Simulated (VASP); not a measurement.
Crystal: HgS.

```
Hg S
1.0
     0.00000    2.92585    2.92585
     2.92585    0.00000    2.92585
     2.92585    2.92585    0.00000
Hg S
1 1
Direct
  0.00000 0.00000 0.00000
  0.75000 0.75000 0.75000
```

Measurements of this composition are mostly on another form, of space group No. 152.

| Quantity | Value |
| --- | --- |
| Program | VASP 6.6.1 |
| Task | relaxation of cell and atoms |
| Functional | vdW-DF2 |
| Potentials or basis | VASP PAW PBE potentials, release 64 (Hg, S) |
| Cutoff | 600 eV |
| k mesh | 8 × 8 × 8 |
| Occupations | fermi-dirac, width 0.05 eV |
| Spin | no spin polarisation |

At the start: pressure 10.5 GPa; volume 25.05 Å³/atom.

Question: How do energy, volume and symmetry change on relaxing?

Answer: Over 4 steps the energy falls by 129.2 meV/atom and the volume is 29.77 Å³/atom (+18.9 %); space group F-43m (No. 216, to 0.05 Å).

Step by step:
```csv
step,energy change (eV),largest force (eV/Å),pressure (GPa),volume (Å³)
1,0.0000,0.0000,10.47,50.09
2,-0.2357,0.0000,-1.90,62.92
3,-0.2584,0.0000,0.09,59.35
4,-0.2584,0.0000,-0.05,59.55
```

Final structure:
```xyz
2
Lattice="0.0000 3.0994 3.0994 3.0994 0.0000 3.0994 3.0994 3.0994 0.0000" Properties=species:S:1:pos:R:3 pbc="T T T"
Hg    0.0000    3.0994    3.0994
S     4.6491    4.6491    4.6491
```

Caveat: the volume moved by over 15 % at a fixed basis, so the end points are rough; the PAW data sets were made with another functional, which shifts forces and pressure a little; the volume moved by +19 % from the deposited cell, more than functionals usually miss.

The vdW-DF2 cell relaxation behind this (2 atoms in its input) took 4.4 min on one MPI rank of Intel Xeon 6975P-C (Granite Rapids). The command was `mpirun -np 1 vasp_std > vasp.out`. The host was shared, so the time is rough.
